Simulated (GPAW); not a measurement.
# GaAs (F-43m) in GPAW: settings compared

One crystal, GaAs, is run at these levels: PBE, TPSS+D3; tasks: band structure, equation of state.

Everything below comes from runs of GPAW 26.7.0. Logs are shortened: lines on timing, memory, paths and dates and some standing lists are left out, and cuts for length are marked. The log counts tension as positive stress, the text compression.

**What was measured.**

“Evidence of valence band perturbations in GaAsN/GaAs(001): A combined variable-angle spectroscopic ellipsometry and modulated photoreflectance investigation”, 2008, arxiv:0805.2212 reports, for a bulk crystal of GaAs at 300 K: band gap 1.418 ± 0.005 eV (direct).

The results are compared with them further down.

## 1. The structure

It takes space group F-43m (No. 216, cubic). The conventional cell has a = 5.654 Å, b = 5.654 Å, c = 5.654 Å, α = 90.00°, β = 90.00°, γ = 90.00°. As (site symmetry -43m) is surrounded by 4 Ga at 2.45 Å. Ga (site symmetry -43m) has 4 As at 2.45 Å as nearest neighbours.

## 2. Band structure, PBE

Input file run.py:

```python
from ase import Atoms
from ase.dft.bandgap import bandgap
from ase.io import write
from gpaw import GPAW

atoms = Atoms(['As', 'Ga'],
              cell=[[0.0, 2.82685, 2.82685],
                    [2.82685, 0.0, 2.82685],
                    [2.82685, 2.82685, 0.0]],
              scaled_positions=[[0.75, 0.75, 0.75],
                                [0.0, 0.0, 0.0]],
              pbc=True)

calc = GPAW(mode='fd',
            h=0.16,
            xc='PBE',
            kpts={'size': (8, 8, 8), 'gamma': True},
            occupations={'name': 'fermi-dirac', 'width': 0.05},
            nbands=11,
            convergence={'density': 1e-05, 'energy': 1e-05},
            maxiter=150,
            txt='gpaw.txt')
atoms.calc = calc
energy = atoms.get_potential_energy()
forces = atoms.get_forces()
calc.write('gs.gpw')
write('result.traj', atoms)
print(f'Energy: {energy:.6f} eV')
print('Forces (eV/A):')
print(forces.round(4))
print('Fermi level:', round(calc.get_fermi_level(), 4), 'eV')
print(f'Gap: {bandgap(calc)[0]:.4f} eV, direct: {bandgap(calc, direct=True)[0]:.4f} eV')

path = atoms.cell.bandpath('GXWKGLUWLK,UX', npoints=80, eps=1e-4)
bs_calc = calc.fixed_density(kpts=path, symmetry='off', nbands=21,
                             convergence={'bands': 'CBM+6.0', 'eigenstates': 1e-6}, txt='bands.txt')
bs = bs_calc.band_structure()
bs.write('bs.json')
print(f'Gap on the path: {bandgap(bs_calc)[0]:.4f} eV')
```

Potentials or basis: GPAW PAW data sets (gpaw-data 1.2.1), fd.

Command:

```sh
OMP_NUM_THREADS=1 python run.py
```

gpaw.txt:

```text
__  _  _
 | _ |_)|_||  |
 |__||  | ||/\| - 26.7.0

Input parameters:
  mode=FD(),
  convergence={'density': 1e-05, 'energy': 1e-05},
  h=0.16,
  kpts=MonkhorstPack(size=(8, 8, 8), gamma=True),
  maxiter=150,
  nbands=11,
  occupations=Occupations(name='fermi-dirac', width=0.05),
  xc=XC(name='PBE')

Diagonalizing LCAO Hamiltonian
Converting LCAO to fd mode

                    As

       Ga

Atoms  # Å, Bohr magnetons
|   | symbol |        x |        y |        z |    initial magnetic moments |
|---|--------|----------|----------|----------|-----------------------------|
| 0 |     As | 4.240275 | 4.240275 | 4.240275 | ( 0.0000,  0.0000,  0.0000) |
| 1 |     Ga | 0.000000 | 0.000000 | 0.000000 | ( 0.0000,  0.0000,  0.0000) |

Unit cell  # Å
| periodic |        x |        y |        z |  lengths |    angles |
|----------|----------|----------|----------|----------|-----------|
|      yes | 0.000000 | 2.826850 | 2.826850 | 3.997770 | 60.000000 |
|      yes | 2.826850 | 0.000000 | 2.826850 | 3.997770 | 60.000000 |
|      yes | 2.826850 | 2.826850 | 0.000000 | 3.997770 | 60.000000 |

Number of symmetries: 24
Symmetry operations  # r_c * U_cc + t_c -> r_c
|    | kind |            matrix            |
|----|------|------------------------------|
|  0 |  E   |  1, 0, 0,  0, 1, 0,  0, 0, 1 |
|  1 |  σ   |  1, 0, 0,  0, 0, 1,  0, 1, 0 |
|  2 |  σ   |  1, 0,-1,  0, 1,-1,  0, 0,-1 |
|  3 |  C3  |  1, 0,-1,  0, 0,-1,  0, 1,-1 |
|  4 |  C3  |  1,-1, 0,  0,-1, 1,  0,-1, 0 |
|  5 |  σ   |  1,-1, 0,  0,-1, 0,  0,-1, 1 |
|  6 |  σ   |  0, 1, 0,  1, 0, 0,  0, 0, 1 |
|  7 |  C3  |  0, 1, 0,  0, 0, 1,  1, 0, 0 |
|  8 |  C2  |  0, 1,-1,  1, 0,-1,  0, 0,-1 |
|  9 |  S4  |  0, 1,-1,  0, 0,-1,  1, 0,-1 |
| 10 |  C3  |  0, 0, 1,  1, 0, 0,  0, 1, 0 |
| 11 |  σ   |  0, 0, 1,  0, 1, 0,  1, 0, 0 |
| 12 |  S4  |  0, 0,-1,  1, 0,-1,  0, 1,-1 |
| 13 |  C3  |  0, 0,-1,  0, 1,-1,  1, 0,-1 |
| 14 |  S4  |  0,-1, 1,  1,-1, 0,  0,-1, 0 |
| 15 |  C2  |  0,-1, 1,  0,-1, 0,  1,-1, 0 |
| 16 |  C3  |  0,-1, 0,  1,-1, 0,  0,-1, 1 |
| 17 |  S4  |  0,-1, 0,  0,-1, 1,  1,-1, 0 |
| 18 |  S4  | -1, 1, 0, -1, 0, 1, -1, 0, 0 |
| 19 |  C3  | -1, 1, 0, -1, 0, 0, -1, 0, 1 |
| 20 |  C3  | -1, 0, 1, -1, 1, 0, -1, 0, 0 |
| 21 |  S4  | -1, 0, 1, -1, 0, 0, -1, 1, 0 |
| 22 |  σ   | -1, 0, 0, -1, 1, 0, -1, 0, 1 |
| 23 |  C2  | -1, 0, 0, -1, 0, 1, -1, 1, 0 |

BZ-sampling:
  Number of BZ points: 512
  Number of IBZ points: 29

  Monkhorst-Pack size: [8, 8, 8]
  Monkhorst-Pack shift: [0.0625, 0.0625, 0.0625]

K-points  # in reciprocal-cell coordinates
|     |                                coordinates |     weight |
|-----|--------------------------------------------|------------|
|   0 | (  0.00000000,   0.00000000,   0.00000000) | 0.00195312 |
|   1 | (  0.12500000,   0.12500000,   0.00000000) | 0.01171875 |
|   2 | (  0.12500000,   0.12500000,   0.12500000) | 0.01562500 |
|   3 | (  0.25000000,   0.12500000,   0.12500000) | 0.02343750 |
|   4 | (  0.25000000,   0.25000000,   0.00000000) | 0.01171875 |
|   5 | (  0.25000000,   0.25000000,   0.12500000) | 0.04687500 |
|   6 | (  0.25000000,   0.25000000,   0.25000000) | 0.01562500 |
|   7 | (  0.37500000,   0.25000000,  -0.37500000) | 0.04687500 |
|   8 | (  0.37500000,   0.25000000,   0.12500000) | 0.04687500 |
|   9 | (  0.37500000,   0.25000000,   0.25000000) | 0.04687500 |
| ... |                                            |            |
|  28 | (  0.50000000,   0.50000000,   0.50000000) | 0.00781250 |

Uniform wave function grid shape: (np.int64(20), np.int64(20), np.int64(20))
Spin-components: 1 (collinear spins)
Bands:           11
Projectors:      10
Spin-degeneracy: 2
Datatype:        complex128

Parallelization:
  kpt:    1
  domain: 1
  band:   1

Density:
  Valence electrons: 8.0
  Components: 1
  Grid points: [20 20 20]
  Charge: 0.0  # |e|

Potential:
  Grid points: [20 20 20]

species:
  As:
    name:    Arsenic
    Z:       33.0
    valence: 5
    core:    28
    charge:  0.0  # [|e|]
    compensation charges:
      type: gauss
      rc: 0.33  # [Å]
      lmax: 2
    cutoffs:
      filter: 1.87  # [Å]
      core: 2.96  # [Å]
    projectors
    | kind |    occ | energy [eV] | rcut [Å] |
    |------|--------|-------------|----------|
    |   4s |  2.000 |     -14.487 |    1.058 |
    |   4p |  3.000 |      -5.196 |    1.058 |
    |    s |        |      12.725 |    1.058 |
    |    p |        |      22.016 |    1.058 |
    |    d |        |       0.000 |    1.058 |

    Using partial waves for As as LCAO basis

  Ga:
    name:    Gallium
    Z:       31.0
    valence: 3
    core:    28
    charge:  0.0  # [|e|]
    compensation charges:
      type: gauss
      rc: 0.37  # [Å]
      lmax: 2
    cutoffs:
      filter: 2.06  # [Å]
      core: 4.17  # [Å]
    projectors
    | kind |    occ | energy [eV] | rcut [Å] |
    |------|--------|-------------|----------|
    |   4s |  2.000 |      -8.945 |    1.164 |
    |   4p |  1.000 |      -2.580 |    1.164 |
    |    s |        |      18.266 |    1.164 |
    |    p |        |      24.631 |    1.164 |
    |    d |        |       0.000 |    1.164 |

    Using partial waves for Ga as LCAO basis

Reference energy: -114387.645129  # eV

eigensolver:
  PPCG
  Converge bands: occupied
  niter=2

density mixing:
  MSR1-Mixer
  Pratt-step length: 0.05
  Maximum mixing coefficient: 0.75
  Old densities: 10
  SVD Regularization: 0.005
  Good broyden scale: 1.0
  Trust region scale: 1.0
  Backstep threshold: 4.0
  History deletion threshold: 6.0
  Fourier metric: weight=20.0, sigma=0.015

occupation numbers:
  Fermi-Dirac:
    width: 0.0500  # eV

FastPoissonSolver using
    Stencil: 12*3+1=37 point O(h^6) finite-difference Laplacian
    FFT axes: [np.int64(0), np.int64(1), np.int64(2)]
    FST axes: []

xc functional:
  name: PBE with 2 nearest neighbor stencil
interpolation: tri-quintic # 5. degree polynomial

convergence criteria:
- Maximum integral of absolute [dens]ity change: 1e-05 electrons / valence electron
- Maximum [total energy] change in last 3 cyles: 1e-05 eV / valence electron
- Maximum integral of absolute [eigenst]ate change: 4e-08 eV^2 / valence electron
maximum number of iterations: 150

SCF iterations
|iter     | |      energy | eigst |  dens |
|---------|-|-------------|-------|-------|
|iter:   1| |   -8.295419 | +0.34 |       |
|iter:   2| |   -8.291460 | -1.22 | -0.90 |
|iter:   3| |   -8.217367 | -1.44 | -0.93 |
|iter:   4| |   -8.220466 | -2.78 | -1.55 |
|iter:   5| |   -8.221148 | -3.57 | -2.01 |
|iter:   6| |   -8.221195 | -4.64 | -2.71 |
|iter:   7| |   -8.221199c| -5.55 | -3.35 |
|iter:   8| |   -8.221199c| -6.76 | -4.16 |
|iter:   9| |   -8.221199c| -7.54c| -5.02c|

Converged in 9 steps
Energy contributions relative to reference atoms: (reference = -114387.645129)

Energy contributions:
  Kinetic:          26.960740
  Coulomb:         -23.836187
  Zero:              0.011592
  External:          0.000000
  Xc:              -11.357338
  Entropy:          -0.000014
  Spinorbit:         0.000000
  ----------------------------
  Free energy:      -8.221206
  Extrapolated:     -8.221199

dipole moment: (-10.948865, -10.948865, -10.948865)  # |e|*Ang

Fermi level: 5.244
Eigenvalues  # (at kpt = [0.000, 0.000, 0.000])
| band index |      eig [eV] | occ [0-2] |
|------------|---------------|-----------|
|          0 |        -7.775 |     2.000 |
|          1 |         4.921 |     1.997 |
|          2 |         4.921 |     1.997 |
|          3 |         4.921 |     1.997 |
|          4 |         5.509 |     0.010 |
|          5 |         8.695 |     0.000 |
|          6 |         8.695 |     0.000 |
|          7 |         8.695 |     0.000 |
|          8 |        12.578 |     0.000 |
|          9 |        15.032 |     0.000 |
|         10 |        16.426 |     0.000 |

Gap: 0.588 eV
Transition (v -> c):
  (s=0, k=0, n=3, [0.00, 0.00, 0.00]) -> (s=0, k=0, n=4, [0.00, 0.00, 0.00])
No difference between direct/indirect transitions

Forces  # eV/Ang
|        x |        y |        z |
|----------|----------|----------|
|  0.00000 |  0.00000 |  0.00000 |  # As   0
| -0.00000 | -0.00000 | -0.00000 |  # Ga   1

# Writing to gs.gpw (mode='')
```

It took 97 s on 1 thread of Arm Neoverse V1, shared host; peak memory 0.55 GiB.

What came out:

| Property | Result |
| --- | --- |
| Free energy | -8.2212 eV |
| Band gap on the k mesh | 0.59 eV, direct |
| Band gap along the path | 0.59 eV, direct |

Levels at the corners of the path, in eV from the valence-band top:
```
point  band 2  band 3  band 4  band 5  band 6  band 7
    Γ    0.00    0.00    0.00    0.59    3.77    3.77
    X   -6.79   -2.66   -2.66    1.48    1.68   10.22
    W   -6.59   -3.54   -3.33    4.67    4.75    5.46
    K   -6.59   -3.85   -2.25    1.98    4.68    8.01
    Γ    0.00    0.00    0.00    0.59    3.77    3.77
    L   -6.61   -1.13   -1.13    1.05    4.67    4.67
    U   -6.59   -3.85   -2.25    1.98    4.68    8.01
    W   -6.59   -3.54   -3.33    4.67    4.75    5.46
    L   -6.61   -1.13   -1.13    1.05    4.67    4.67
    K   -6.59   -3.85   -2.25    1.98    4.68    8.01
    U   -6.59   -3.85   -2.25    1.98    4.68    8.01
    X   -6.79   -2.66   -2.66    1.48    1.68   10.22
```

Caveat: the real-space grid adds noise to forces.

## 3. Equation of state, TPSS+D3

Input file run.py:

```python
from ase.calculators.mixing import SumCalculator
from ase.eos import EquationOfState
from ase.io import Trajectory, read
from ase.units import GPa
from dftd3.ase import DFTD3
from gpaw import GPAW, PW

atoms = read('GaAs.xyz')

traj = Trajectory('eos.traj', 'w')
volumes, energies = [], []
for x in [0.94, 0.96, 0.98, 1.0, 1.02, 1.04, 1.06]:
    a = atoms.copy()
    a.set_cell(atoms.cell * x**(1 / 3), scale_atoms=True)
    calc = GPAW(mode=PW(600),
                xc='MGGA_X_TPSS+MGGA_C_TPSS',
                kpts={'size': (8, 8, 8), 'gamma': True},
                occupations={'name': 'fermi-dirac', 'width': 0.05},
                nbands=11,
                convergence={'density': 1e-05, 'energy': 1e-05},
                eigensolver='davidson',
                maxiter=150,
                txt=f'eos-{x:.2f}.txt')
    a.calc = SumCalculator([calc, DFTD3(method='tpss', damping='d3zero')])
    energies.append(a.get_potential_energy())
    volumes.append(a.get_volume())
    p = -a.get_stress()[:3].mean() / GPa
    calc.write(f'eos-{x:.2f}.gpw')
    traj.write(a)
    print(f'{x:.2f} {volumes[-1]:10.4f} A^3 {energies[-1]:14.6f} eV {p:9.3f} GPa', flush=True)

v0, e0, B = EquationOfState(volumes, energies, eos='birchmurnaghan').fit()
print(f'V0 = {v0:.4f} A^3, E0 = {e0:.6f} eV, B0 = {B / GPa:.2f} GPa')
```

Input file GaAs.xyz:

```xyz
2
Lattice="0.0000000000 2.8268500000 2.8268500000 2.8268500000 0.0000000000 2.8268500000 2.8268500000 2.8268500000 0.0000000000" Properties=species:S:1:pos:R:3 pbc="T T T"
As     4.2402750000      4.2402750000      4.2402750000
Ga     0.0000000000      0.0000000000      0.0000000000
```

Potentials or basis: GPAW PAW data sets (gpaw-data 1.2.1), pw.

Command:

```sh
OMP_NUM_THREADS=1 python run.py
```

It took 5.7 min on 1 thread of Arm Neoverse V1, shared host; peak memory 0.71 GiB.

The run converged. Its results:

```yaml
Equilibrium_volume: "22.99 Å³/atom (rough: see the caveat)"
Bulk_modulus: 72 GPa (rough)
```

Energy against volume, from the lowest point:
```tsv
volume (Å³/atom)	energy (meV/atom)
21.234	34.82
21.686	18.49
22.138	7.61
22.590	1.61
23.041	0.00
23.493	2.32
23.945	8.16
```

Caveat: the PAW data sets were made with another functional, which shifts forces and pressure a little.

## 4. How close it comes

Step 2. A measured gap of GaAs is 1.418 eV (direct; 300 K; “Evidence of valence band perturbations in GaAsN/GaAs(001): A combined variable-angle spectroscopic ellipsometry and modulated photoreflectance investigation”, 2008, arxiv:0805.2212); the calculated 0.59 eV misses it by -0.83 eV. 3 values of this kind are on record (1.412 to 1.51 eV); this one was drawn at random among those near their median, those with a stated uncertainty first. Spin-orbit coupling on As, Ga is left out. The value is that of PBE, without temperature or zero-point motion. Semilocal functionals fall short of measured gaps as a rule.
